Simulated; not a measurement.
SrMoO3, space group I4/mcm, a single point from an input typed as a dict

Program: the DFT code, driven from Python.

The cells in order, each with its output:

In [1]:
```python
from collections import Counter
import warnings

import dft as az
import pandas as pd
```

In [2]:
```python
warnings.simplefilter('ignore', az.DeckWarning)
```

In [3]:
```python
inputs = {
    'crystal': {
        'lattice': [
            [-2.889069, 2.889069, 4.02885],
            [2.889069, -2.889069, 4.02885],
            [2.889069, 2.889069, -4.02885],
        ],
        'atoms': [
            {'symbol': 'Sr', 'position': [0.25, 0.75, 0.5]},
            {'symbol': 'Sr', 'position': [0.75, 0.25, 0.5]},
            {'symbol': 'Mo', 'position': [0.0, 0.0, 0.0]},
            {'symbol': 'Mo', 'position': [0.5, 0.5, 0.0]},
            {'symbol': 'O', 'position': [0.196323, 0.303677, 0.5]},
            {'symbol': 'O', 'position': [0.303677, 0.803677, 0.107354]},
            {'symbol': 'O', 'position': [0.696323, 0.196323, 0.892646]},
            {'symbol': 'O', 'position': [0.803677, 0.696323, 0.5]},
            {'symbol': 'O', 'position': [0.25, 0.25, 0.0]},
            {'symbol': 'O', 'position': [0.75, 0.75, 0.0]},
        ],
    },
    'kpoints': {'mp_grid': {'grid': [6, 6, 6]}},
    'hamiltonian': {'xc': 'pbe'},
    'scf': {'occupations': {'method': 'fermi_dirac', 'width': 0.05}},
    'output': {'forces': True, 'stress': True},
}
```

In [4]:
```python
res = az.Session.from_dict(inputs).plan(threads=1).execute()
rep = res.report
```

In [5]:
```python
rep['n_kpoints'], rep['n_symmetry_ops'], rep['n_pw']
```
Out [5]:
```text
(30, 16, 2669)
```

In [6]:
```python
for key in ('converged', 'n_iterations', 'n_electrons', 'n_kpoints', 'n_pw', 'n_symmetry_ops', 'free_energy_ev', 'fermi_energy_ev'):
    print(f'{key:18s} {rep[key]}')

table = pd.DataFrame(rep['forces_ev_ang'], columns=['fx', 'fy', 'fz'])
table.insert(0, 'atom', [site['symbol'] for site in rep['lattice']['sites']])
table.round(4)
```
```text
converged          True
n_iterations       7
n_electrons        84.0
n_kpoints          30
n_pw               2669
n_symmetry_ops     16
free_energy_ev     -20413.58195782639
fermi_energy_ev    12.345257003215679
```
Out [6]:
```text
  atom      fx      fy   fz
0   Sr -0.0000  0.0000  0.0
1   Sr -0.0000 -0.0000  0.0
2   Mo -0.0000 -0.0000  0.0
3   Mo -0.0000  0.0000  0.0
4    O -0.5147  0.5147 -0.0
5    O -0.5147 -0.5147  0.0
6    O  0.5147  0.5147  0.0
7    O  0.5147 -0.5147  0.0
8    O -0.0000  0.0000  0.0
9    O  0.0000  0.0000  0.0
```

In [7]:
```python
told = Counter((n['data']['severity'], n['data']['kind']) for n in res.notices if n['event'] == 'notice')
for (severity, kind), count in sorted(told.items()):
    print(f'{severity:8s} {kind} x{count}')
```
```text
audit    band_cg_iterations x1
audit    preconditioner_resolved x1
```

In [8]:
```python
used = rep['setup']
print('cutoffs (eV):', used['ecut_ev'], used['ecutrho_ev'], ' FFT grid:', used['fft_dense'])
print('cell volume {:.3f} A^3, {} symmetry operations'.format(used['cell_volume_ang3'], used['n_sym_ops']))
```
```text
cutoffs (eV): 420.0 1680.0  FFT grid: [40, 40, 40]
cell volume 134.511 A^3, 16 symmetry operations
```

Caveats:
- Absolute energies stand on the zero of these potentials, so only differences at equal settings mean something. A total without «per atom» is that of the cell as typed.
- No spin polarisation was allowed.
- For a metal this k-point mesh is coarse: on a finer one energies can move by several to tens of meV an atom and pressures by half a GPa or more, differences at one mesh by less.
- Only differences from the Fermi energy are physical; the zero of the scale is a convention.
- At these settings the cell as given stands under about -9 GPa, so it isn't at this functional's equilibrium volume.
- This cell is a computed structure, which may not be the phase found in nature.
- It ran for 20 s on 1 thread of Intel(R) Xeon(R) Platinum 8488C (Sapphire Rapids), with other jobs on the host, peak memory 0.6 GiB.

(Lines on the test bed's own set-up are left out of the output.)
